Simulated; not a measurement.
A plane-wave DFT run (scalar-relativistic PAW potentials unless the input names others): input and command.

```yaml
crystal:
  lattice:
    - [5.0755841558, 0.0, 0.0]
    - [0.0, 5.0755841558, 0.0]
    - [0.0, 0.0, 3.1694757927]
  atoms:
    - { symbol: Hf, position: [0.0, 0.0, 0.0] }
    - { symbol: Hf, position: [0.5, 0.5, 0.5] }
    - { symbol: O, position: [0.1941415628, 0.8058584372, 0.5] }
    - { symbol: O, position: [0.3058584372, 0.3058584372, 0.0] }
    - { symbol: O, position: [0.6941415628, 0.6941415628, 0.0] }
    - { symbol: O, position: [0.8058584372, 0.1941415628, 0.5] }
basis:
  ecutwfc: 420
kpoints:
  mp_grid: { grid: [6, 6, 8] }
hamiltonian:
  xc: pbe
scf:
  occupations: { method: fermi_dirac, width: 0.3 }
  n_extra_bands: 0
  max_iter: 60
output:
  forces: true
  eigenvalues: true
  stress: true
```

```bash
dft run input.yaml --threads 1 --pin off --max-ram 2560MiB --backend cpu --events-out ev --progress --plain --runs-dir out
```

Problem. What will the program do with this input?

Solution. The program refuses it, because of too few bands (scf.n_extra_bands: not typed → 0). Also changed, but not at fault: scf.occupations: {"method": "gaussian", "width": 0.02} → {"method": "fermi_dirac", "width": 0.3}. With the sound run's settings it is accepted.

Abridged log:
```
Error: inconsistent input (scf.n_extra_bands, scf.occupations.method): n_bands = 38 leaves no empty band above the 38 bands per channel that the deck's 76 electrons occupy, and the occupations search for the Fermi level (a smearing at a finite width, or tetrahedra): a level found among occupied bands alone can fill a metal as an insulator; raise scf.n_extra_bands until at least 39 bands are solved (omitted, it auto-derives to 49) (see scf.n_extra_bands in the input reference)
```